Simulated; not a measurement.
**Co$_{2}$Ge: how the free axis answers a strain**

Co$_{2}$Ge, P6_3/mmc, a = 3.999 Å, c = 5.008 Å. The structure is a Materials Project entry; whether it is the stable form wasn't checked. The program: PBE, PAW, 420 eV, Γ-centred 12×12×8 mesh on 6 atoms, Gaussian smearing 0.10 eV; no spin polarisation. Series: uniaxial strain along a, with b, c and atoms relaxed; x is the strain in per cent. y is the change of c in per cent of 5.008 Å.

```tsv
x (%)	y (%)
-2.0	0.07
-1.0	0.06
0.0	0.00
1.0	-0.09
2.0	-0.21
3.0	?
```

Problem. Fit y = c1 x + c2 x² to the other rows, say what c1 measures, and predict the missing y.

Solution. Least squares on the rows shown. y = −0.07100 x − 0.01735 x². So −c1 = 0.071 is Poisson's ratio for this pair of axes. Along b the same runs (not shown) give 0.42. With a term in x³ added, the coefficient of x becomes -0.07667, 8 % more, which shows how far this figure hangs on the form. At x = 3.0 the fit asked for gives -0.37 %. The run gave -0.35 %, so the fit is 0.02 % too low, small in itself but 5 % of the span of the series.

Spin polarisation was left out, and a magnetic state may lie lower.

Wall-clock times with 6 atoms in the input, where recorded: PBE single point, 15 s on one thread of AMD EPYC 7R43 (Zen 3); PBE cell relaxation (5 runs), 3.3 to 5.3 min each on one thread of Intel Xeon 6975P-C (Granite Rapids). The times give a sense of scale, and aren't a controlled comparison. The hosts were shared, so the times are rough. The program was a development build.
